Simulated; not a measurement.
**Hg on an Al site in AlN, calculated**

All numbers are calculated (PBEsol, collinear spin where a state has unpaired electrons to hold, no spin-orbit coupling; PAW set soft_2, 420 eV, k-mesh 2×2×2 shifted by half a step), not measured.

The relaxed host crystal (Kohn–Sham gap 4.09 eV over the whole zone):

```xyz
4
Lattice="3.1138 0.0000 0.0000 -1.5569 2.6966 0.0000 0.0000 0.0000 4.9836" Properties=species:S:1:pos:R:3 pbc="T T T"
Al    1.5569    0.8989    2.4869
Al    0.0000    1.7977    4.9788
N     1.5569    0.8989    4.3905
N     0.0000    1.7977    1.8987
```

Supercell of 36 atoms, rows of the matrix [[2,1,-1],[-1,-2,-1],[-1,1,-1]] times the cell vectors; Hg on an Al site at (0.667, 0.333, 0.499) in fractions of the cell above. Atoms are relaxed at the host's cell; charged cells sit in a uniform background.

Q: How does the lattice relax around the defect, and where do the electrons go?

A: Distances from the Hg atom (Å), by shell of the perfect crystal:

```csv
shell,perfect crystal,charge 0,charge -1
4 N,1.89,2.17 (2.17 to 2.19),2.19
6 Al,3.07,3.13 (3.11 to 3.15),3.13 (3.07 to 3.19)
1 N,3.08,3.13,3.20
6 Al,3.11,3.13,3.12
```

```json
{"charge": "0", "moment of the cell (μB)": "1.00", "moment on Hg (μB)": "0.09", "gap of the cell on the mesh (eV)": "0.00", "carriers": "level in the gap, partly filled"}
{"charge": "-1", "moment of the cell (μB)": "0.00", "moment on Hg (μB)": "0.00", "gap of the cell on the mesh (eV)": "3.83", "carriers": "none in the bands"}
```

On this mesh the host's own supercell has a gap of 5.15 eV.

At charge 0 a level in the gap is left partly filled; a distortion or another spin state could split it and lower the energy.

Formation energy of the neutral defect: 7.29 eV, taking atoms from and to the elements' standard states (no corrections for gases), so it belongs to those chemical potentials alone.

Caveats: semilocal functionals make gaps too small, which shifts levels too; small supercell, so energies and levels can be off by tenths of an eV; the atoms kept the symmetry of the start, so a distorted state could lie lower.

Mercury on the aluminium site behaves as a single acceptor: divalent Hg supplies one electron fewer than the Al it replaces, leaving a hole in the neutral cell that the extra electron of the negative charge state fills. Only 0.09 of the 1.00 μB moment sits on Hg, which suggests that the hole is mainly of N 2p character, probably mixed with Hg 5d, rather than a true trivalent Hg state.

The nearest Hg–N distances grow from 1.89 Å to about 2.17 Å because Hg(II) is much larger than Al(III), while the next shells move far less. Filling the hole barely changes these bonds, as expected for a level with little Hg–N bonding weight. The size misfit and the replacement of strong Al–N bonds by weaker Hg–N ones probably account for much of the 7.29 eV formation energy.

The smaller gap of the negative cell could reflect a filled acceptor level above the valence band, an empty Hg 6s-derived state below the conduction band, or both. Without an acceptor transition level, the results don't establish useful p-type doping.

Cost: 6 of the runs behind this took 1.7 to 77 s of wall time each (median 7.3 s), on 8 threads of Arm Neoverse N1. Of these: PBEsol single point (36 atoms), 3.6 s; PBEsol cell relaxation (4 atoms), 4.2 s; PBEsol phonon run, 10 s; PBEsol relaxation (2 runs, 36 atoms), 19 to 77 s each. Launch command: `dft run input.yaml --threads 8 --pin off --max-ram 16384MiB --backend cpu --events-out ev --progress --plain --runs-dir out`. The times give a sense of scale, and aren't a controlled comparison. The machines were shared, and the program was a development build.
